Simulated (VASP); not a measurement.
# InAs (P6_3mc) in VASP: further runs, part 2 of 2

VASP 6.6.1.

### 5 Relaxation of cell and atoms, RPBE+D3(BJ)

The input, INCAR:

```
SYSTEM = InAs
PREC = Accurate
ENCUT = 600
EDIFF = 1E-7
ISMEAR = -1
SIGMA = 0.05
LREAL = .FALSE.
LASPH = .TRUE.
NELM = 60
ALGO = Normal
ISIF = 3
LWAVE = .FALSE.
LCHARG = .FALSE.
GGA = RP
IVDW = 12
IBRION = 2
NSW = 40
EDIFFG = -0.01
```

The input, KPOINTS:

```
Automatic mesh
0
G
  7 7 4
  0 0 0
```

The input, POSCAR:

```
InAs
1.0
    4.3113997005      0.0000000000      0.0000000000
   -2.1556998503      3.7337816665      0.0000000000
    0.0000000000      0.0000000000      7.0887855800
In As
2 2
Direct
    0.3333333333      0.6666666667      0.0005881400
    0.6666666667      0.3333333333      0.5005881400
    0.3333333333      0.6666666667      0.3749118600
    0.6666666667      0.3333333333      0.8749118600
```

Command:

```console
$ cat potpaw_PBE.64/In_d/POTCAR potpaw_PBE.64/As/POTCAR > POTCAR
$ mpirun -np 1 vasp_std > vasp.out
```

Run time: 5.1 min. Hardware: 1 thread of AMD EPYC 9R45 (Zen 5), shared host; peak memory 0.29 GiB.

It converged, with:

- Free energy: -20.0314 eV
- Relaxed volume: 25.72 Å³/atom
- Relaxed cell: a = 4.173 Å, b = 4.173 Å, c = 6.823 Å, α = 90.00°, β = 90.00°, γ = 120.00°
- Space group after relaxing (to 0.05 Å): P6_3mc (No. 186)
- Energy gained by relaxing: 54.2 meV/atom
- Ionic steps: 8
- Pressure after relaxing: 0.0 GPa
- Band gap on the k mesh: 0.38 eV, direct
- Dispersion energy per atom: -1.640 eV

Forces in eV/Å, atoms in the order of the input:
```
In   0.000  0.000  0.003
In   0.000  0.000  0.003
As   0.000  0.000 -0.003
As   0.000  0.000 -0.003
```

The path:
```
step  energy change (eV)  largest force (eV/Å)  pressure (GPa)  volume (Å³)
   1              0.0000                0.0073           -5.61       114.11
   2             -0.1712                0.0207            3.39        98.41
   3             -0.2165                0.0143            0.00       102.89
   4             -0.2164                0.0145            0.15       102.68
   5             -0.2166                0.0139           -0.07       103.00
   6             -0.2166                0.0143           -0.03       102.94
   7             -0.2166                0.0095           -0.02       102.93
   8             -0.2167                0.0029            0.00       102.90
```

Final structure:
```cif
data_structure
_symmetry_space_group_name_H-M 'P 1'
_symmetry_Int_Tables_number 1
_cell_length_a 4.1729
_cell_length_b 4.1729
_cell_length_c 6.8232
_cell_angle_alpha 90.000
_cell_angle_beta 90.000
_cell_angle_gamma 120.000
_cell_volume 102.90
loop_
_atom_site_label
_atom_site_type_symbol
_atom_site_fract_x
_atom_site_fract_y
_atom_site_fract_z
_atom_site_occupancy
In1 In 0.33333 0.66667 0.00007 1
In2 In 0.66667 0.33333 0.50007 1
As1 As 0.33333 0.66667 0.37543 1
As2 As 0.66667 0.33333 0.87543 1
```

Levels at points of the mesh, in eV from the valence-band top:
```
           k point  band 15  band 16  band 17  band 18  band 19  band 20  band 21  band 22
(0.00, 0.00, 0.00)    -1.18    -0.10     0.00     0.00     0.38     0.91     3.80     3.80
(0.00, 0.00, 0.50)    -0.66    -0.66    -0.66    -0.66     1.53     1.53     4.47     4.47
```

Caveat: the PAW data sets were made with another functional, which shifts forces and pressure a little; spin-orbit coupling is left out, which moves the levels of the heavy elements.

### 6 Relaxation of cell and atoms, RPBE+D4

The input, INCAR:

```
PREC = Accurate
ENCUT = 600
EDIFF = 1E-6
ISMEAR = -1
SIGMA = 0.05
LREAL = False
LASPH = True
NELM = 100
ALGO = Normal
ISIF = 3
LWAVE = False
LCHARG = False
GGA = RP
IVDW = 13
IBRION = 2
NSW = 40
EDIFFG = -0.005
```

The input, KPOINTS:

```
regular mesh
0
Gamma
  7 7 4
```

POSCAR is that of step 5.

Potentials or basis: VASP PAW PBE potentials, release 64 (In_d, As).

Command:

```console
$ cat potpaw_PBE.64/In_d/POTCAR potpaw_PBE.64/As/POTCAR > POTCAR
$ mpirun -np 1 vasp_std > vasp.out
```

OUTCAR:

```text
PREC = Accurate
   ENCUT = 600
   EDIFF = 1E-6
   ISMEAR = -1
   LREAL = False
   LASPH = True
   NELM = 100
   ISIF = 3
   GGA = RP
   IVDW = 13
   IBRION = 2
   NSW = 40
   EDIFFG = -0.005

 ion  position               nearest neighbor table
   1  0.333  0.667  0.001-   4 2.64   4 2.64   4 2.64   3 2.65
   2  0.667  0.333  0.501-   3 2.64   3 2.64   3 2.64   4 2.65
   3  0.333  0.667  0.375-   2 2.64   2 2.64   2 2.64   1 2.65
   4  0.667  0.333  0.875-   1 2.64   1 2.64   1 2.64   2 2.65

  LATTYP: Found a hexagonal cell.
 ALAT       =     4.3113997005
 C/A-ratio  =     1.6441958697

  Lattice vectors:

 A1 = (   4.3113997005,   0.0000000000,   0.0000000000)
 A2 = (  -2.1556998503,   3.7337816665,   0.0000000000)
 A3 = (   0.0000000000,   0.0000000000,   7.0887855800)

Analysis of symmetry for initial positions (statically):
=====================================================================
 Subroutine PRICEL returns:
 Original cell was already a primitive cell.

 Routine SETGRP: Setting up the symmetry group for a
 hexagonal supercell.

 Subroutine GETGRP returns: Found 12 space group operations
 (whereof  6 operations were pure point group operations)
 out of a pool of 24 trial point group operations.

The static configuration has the point symmetry C_3v.
 The point group associated with its full space group is C_6v.

Analysis of symmetry for dynamics (positions and initial velocities):
=====================================================================
 Subroutine PRICEL returns:
 Original cell was already a primitive cell.

 Routine SETGRP: Setting up the symmetry group for a
 hexagonal supercell.

 Subroutine GETGRP returns: Found 12 space group operations
 (whereof  6 operations were pure point group operations)
 out of a pool of 24 trial point group operations.

The dynamic configuration has the point symmetry C_3v.
 The point group associated with its full space group is C_6v.

 Subroutine INISYM returns: Found 12 space group operations
 (whereof  6 operations are pure point group operations),
 and found     1 'primitive' translations

----------------------------------------------------------------------------------------

                                     Primitive cell

  volume of cell :     114.1140

  direct lattice vectors                    reciprocal lattice vectors
     4.311399700  0.000000000  0.000000000     0.231943236  0.133912490  0.000000000
    -2.155699850  3.733781667  0.000000000     0.000000000  0.267824980  0.000000000
     0.000000000  0.000000000  7.088785580     0.000000000  0.000000000  0.141067887

  length of vectors
     4.311399700  4.311399701  7.088785580     0.267824980  0.267824980  0.141067887

  position of ions in fractional coordinates (direct lattice)
     0.333333333  0.666666667  0.000588140
     0.666666667  0.333333333  0.500588140
     0.333333333  0.666666667  0.374911860
     0.666666667  0.333333333  0.874911860

  ion indices of the primitive-cell ions
   primitive index   ion index
                 1           1
                 2           2
                 3           3
                 4           4

----------------------------------------------------------------------------------------

 KPOINTS: regular mesh

Automatic generation of k-mesh.
 Grid dimensions read from file:
 generate k-points for:    7    7    4

 Generating k-lattice:

  Cartesian coordinates                     Fractional coordinates (reciprocal lattice)
     0.033134748  0.019130356  0.000000000     0.142857143 -0.000000000  0.000000000
     0.000000000  0.038260711  0.000000000     0.000000000  0.142857143  0.000000000
     0.000000000  0.000000000  0.035266972     0.000000000  0.000000000  0.250000000

  Length of vectors
     0.038260711  0.038260711  0.035266972

  Shift w.r.t. Gamma in fractional coordinates (k-lattice)
     0.000000000  0.000000000  0.000000000

 Subroutine IBZKPT returns following result:
 ===========================================

 Found     24 irreducible k-points:

 Following reciprocal coordinates:
            Coordinates               Weight
  0.000000  0.000000  0.000000      1.000000
  0.142857 -0.000000  0.000000      6.000000
  0.285714 -0.000000  0.000000      6.000000
  0.428571  0.000000  0.000000      6.000000
  0.142857  0.142857  0.000000      6.000000
  0.285714  0.142857  0.000000     12.000000
[... 16 lines left out ...]
  0.428571  0.142857  0.500000      6.000000
  0.285714  0.285714  0.500000      6.000000
   k-points           NKPTS =     24   k-points in BZ     NKDIM =     24   number of bands    NBANDS=     22
   number of dos      NEDOS =    301   number of ions     NIONS =      4
   total plane-waves  NPLWV =  77760
   dimension x,y,z NGX =    36 NGY =   36 NGZ =   60
   dimension x,y,z NGXF=    72 NGYF=   72 NGZF=  120
   ions per type =               2   2
   NGX,Y,Z   is equivalent  to a cutoff of  13.88, 13.88, 14.07 a.u.
   NGXF,Y,Z  is equivalent  to a cutoff of  27.76, 27.76, 28.14 a.u.
 SYSTEM =  unknown system
   PREC   = accura    normal or accurate (medium, high low for compatibility)
   ISTART =      0    job   : 0-new  1-cont  2-samecut
   ICHARG =      2    charge: 1-file 2-atom 10-const
   ISPIN  =      1    spin polarized calculation?
   LNONCOLLINEAR =      F non collinear calculations
   LSORBIT =      F    spin-orbit coupling
   LASPH  =      T    aspherical Exc in radial PAW
   ENCUT  =  600.0 eV  44.10 Ry    6.64 a.u.   8.61  8.61 14.16*2*pi/ulx,y,z
   NELM   =    100;   NELMIN=  2; NELMDL= -5     # of ELM steps
   EDIFF  = 0.1E-05   stopping-criterion for ELM
   LREAL  =      F    real-space projection
   EDIFFG = -.5E-02   stopping-criterion for IOM
   NSW    =     40    number of steps for IOM
   IBRION =      2    ionic relax: 0-MD 1-quasi-New 2-CG
   NFREE  =      1    steps in history (QN), initial steepest desc. (CG)
   ISIF   =      3    stress and relaxation
   ISYM   =      2    0-nonsym 1-usesym 2-fastsym
   POTIM  = 0.5000    time-step for ionic-motion
   TEBEG  =    0.0;   TEEND  =   0.0 temperature during run
   PSTRESS=    0.0 pullay stress
   NELECT =      36.0000    total number of electrons
   NUPDOWN=      -1.0000    fix difference up-down
   EMIN   =  10.00;   EMAX   =-10.00  energy-range for DOS
   EFERMI =   0.00;   METHOD = LEGACY
   ISMEAR =    -1;   SIGMA  =   0.05  broadening in eV -4-tet -1-fermi 0-gaus
   EFERMI_NEDOS =   21; number of points for ismear=-14 and -15
   IALGO  =     38    algorithm
   IMIX   =      4    mixing-type and parameters
     AMIX     =   0.40;   BMIX     =  1.00
     AMIX_MAG =   1.60;   BMIX_MAG =  1.00
  volume/ion in A,a.u.               =      28.53       192.52
  Fermi-wavevector in a.u.,A,eV,Ry     =   1.114455  2.106015 16.898580  1.242011
  Thomas-Fermi vector in A             =   2.251050
   LORBIT       =      0    0 simple, 1 ext, 2 COOP (PROOUT), +10 PAW based schemes
   GGA     = RP    functional components
   LHFCALC =     F    Hartree Fock is set to
   AEXX    =    0.0000 exact exchange contribution
   IVDW    =    13    specifies the selected vdW correction
   LEPSILON=     F    determine dielectric tensor
   LRPA    =     F    only Hartree local field effects (RPA)
 conjugate gradient relaxation of ions
 non-spin polarized calculation
  energy-cutoff  :      600.00
  volume of cell :      114.11
 maximum number of plane-waves:      3841
 NGX is ok and might be reduce to    36
   NGX = 17   NGY = 17   NGZ = 29

--------------------------------------- Ionic step        1  -------------------------------------------

 number of electron      35.9999994 magnetization

 Free energy of the ion-electron system (eV)
  ---------------------------------------------------
  ext. energy  EPLUGINS =         0.00000000
  ---------------------------------------------------
  free energy    TOTEN  =       -13.98047892 eV

  energy without entropy =      -13.97924126  energy(sigma->0) =      -13.97986009

------------------------ aborting loop because EDIFF is reached ----------------------------------------

  DFT-D4 for vdW energy calculation

  Edisp (eV):   -2.35066

  FORCE on cell =-STRESS in cart. coord.  units (eV):
  Direction    XX          YY          ZZ          XY          YZ          ZX
  --------------------------------------------------------------------------------------
  -------------------------------------------------------------------------------------
  Total      -0.04902    -0.04902    -0.11825     0.00000     0.00000     0.00000
  in kB      -0.68818    -0.68818    -1.66021     0.00000     0.00000     0.00000
  external pressure =       -1.01 kB  Pullay stress =        0.00 kB
[... 65 lines left out ...]
  energy  without entropy=      -16.3299720273  energy(sigma->0) =      -16.33058961

--------------------------------------- Ionic step        3  -------------------------------------------

 number of electron      35.9999994 magnetization

 Free energy of the ion-electron system (eV)
  ---------------------------------------------------
  ext. energy  EPLUGINS =         0.00000000
  ---------------------------------------------------
  free energy    TOTEN  =       -13.97568313 eV

  energy without entropy =      -13.97444732  energy(sigma->0) =      -13.97506522

 E-fermi :   4.4005     XC(G=0):  -8.7789

 val. band max:        4.3752648160   @ k =   0.0000   0.0000   0.0000
 cond. band min:       5.1426966511   @ k =   0.0000   0.0000   0.0000
 fundamental gap:      0.7674318351
 Fermi energy:         4.4004692652

 k-point     1 :       0.0000    0.0000    0.0000
  band No.  band energies     occupation
      1     -10.1444      2.00000
      2     -10.0383      2.00000
      3     -10.0339      2.00000
      4     -10.0339      2.00000
      5     -10.0161      2.00000
      6     -10.0161      2.00000
[... 624 lines left out ...]
  FREE ENERGIE OF THE ION-ELECTRON SYSTEM (eV)
  ---------------------------------------------------
  free  energy   TOTEN  =       -16.3312174145 eV

  energy  without entropy=      -16.3299816052  energy(sigma->0) =      -16.33059951

 reached required accuracy - stopping structural energy minimisation
```

OSZICAR:

```text
N       E                     dE             d eps       ncg     rms          rms(c)
DAV:   1     0.310867437483E+03    0.31087E+03   -0.18409E+04  1056   0.199E+03
DAV:   2     0.172662499954E+02   -0.29360E+03   -0.28864E+03  1062   0.439E+02
DAV:   3    -0.132492873259E+02   -0.30516E+02   -0.30345E+02  1326   0.153E+02
DAV:   4    -0.143967684310E+02   -0.11475E+01   -0.11459E+01  1188   0.326E+01
[... 24 lines left out ...]
DAV:   3    -0.139756883733E+02    0.35136E-04   -0.11485E-04  1346   0.188E-01    0.113E-02
DAV:   4    -0.139756862489E+02    0.21244E-05   -0.88931E-06  1122   0.263E-02    0.954E-03
DAV:   5    -0.139756844457E+02    0.18033E-05   -0.42826E-07   576   0.943E-03    0.364E-03
DAV:   6    -0.139756831432E+02    0.13025E-05   -0.57600E-07   582   0.660E-03    0.142E-03
DAV:   7    -0.139756831268E+02    0.16332E-07   -0.15454E-07   576   0.538E-03
   3 F= -.16331217E+02 E0= -.16330600E+02  d E =-.822127E-04
```

CONTCAR:

```text
InAs
   1.00000000000000
     4.3096335660311071    0.0000000000000237    0.0000000000000000
    -2.1548167830655127    3.7322521491834295    0.0000000000000000
     0.0000000000000000    0.0000000000000000    7.0817801266519682
  In              As
     2     2
Direct
     0.3333333332999970    0.6666666667000030    0.0006534436055907
     0.6666666667000030    0.3333333332999970    0.5006534436055906
     0.3333333332999970    0.6666666667000030    0.3748465563944046
     0.6666666667000030    0.3333333332999970    0.8748465563944047

  0.00000000E+00  0.00000000E+00  0.00000000E+00
  0.00000000E+00  0.00000000E+00  0.00000000E+00
  0.00000000E+00  0.00000000E+00  0.00000000E+00
  0.00000000E+00  0.00000000E+00  0.00000000E+00
```

Run time: 1.7 min. Hardware: 1 thread of AMD EPYC 9R45 (Zen 5), shared host; peak memory 0.28 GiB.

Results:

```
Free energy                            : -16.3312 eV
Relaxed volume                         : 28.48 Å³/atom
Relaxed cell                           : a = 4.310 Å, b = 4.310 Å, c = 7.082 Å, α = 90.00°, β = 90.00°, γ = 120.00°
Space group after relaxing (to 0.05 Å) : P6_3mc (No. 186)
Energy gained by relaxing              : 0.0 meV/atom
Ionic steps                            : 3
Pressure after relaxing                : 0.0 GPa
Band gap on the k mesh                 : none (metal or under the smearing width)
Dispersion energy per atom             : -0.589 eV
```

Forces on the atoms (eV/Å):
```
In   0.000  0.000  0.002
In   0.000  0.000  0.002
As   0.000  0.000 -0.002
As   0.000  0.000 -0.002
```

Final structure:
```
CELL_PARAMETERS angstrom
4.30963 0.00000 0.00000
-2.15482 3.73225 0.00000
0.00000 0.00000 7.08178
ATOMIC_POSITIONS crystal
In 0.33333 0.66667 0.00065
In 0.66667 0.33333 0.50065
As 0.33333 0.66667 0.37485
As 0.66667 0.33333 0.87485
```

Caveat: the PAW data sets were made with another functional, which shifts forces and pressure a little; pairwise dispersion overbinds metals, which lowers pressure and volume; this crystal is a semiconductor, whose small gap the functional closes, so the metal is an error of the method.

### 7 The runs side by side

| level | gap on the mesh (eV) | pressure (GPa) | relaxed volume (Å³/atom) |
| --- | --- | --- | --- |
| PBEsol+D4 | none | 0.0 | 27.73 |
| PBEsol+rVV10 | none | 0.0 | 28.09 |
| RPBE+D3 | none | 0.0 | 29.33 |
| RPBE+D3(BJ) | 0.38 | 0.0 | 25.72 |
| RPBE+D4 | none | 0.0 | 28.48 |

Alike in all rows: task relaxation of cell and atoms; potentials or basis VASP PAW PBE potentials, release 64 (In_d, As); no spin polarisation; cell relaxed; k mesh 7 × 7 × 4; cutoff (eV) 600; smearing fermi-dirac 0.05 eV.

Caveats: the PAW data sets were made with another functional, which shifts forces and pressure a little; pairwise dispersion overbinds metals, which lowers pressure and volume (some runs); this crystal is a semiconductor, whose small gap the functional closes, so the metal is an error of the method (some runs); spin-orbit coupling is left out, which moves the levels of the heavy elements (some runs).

Total energies depend on the potentials used, so only differences within one code and one set of settings carry meaning.
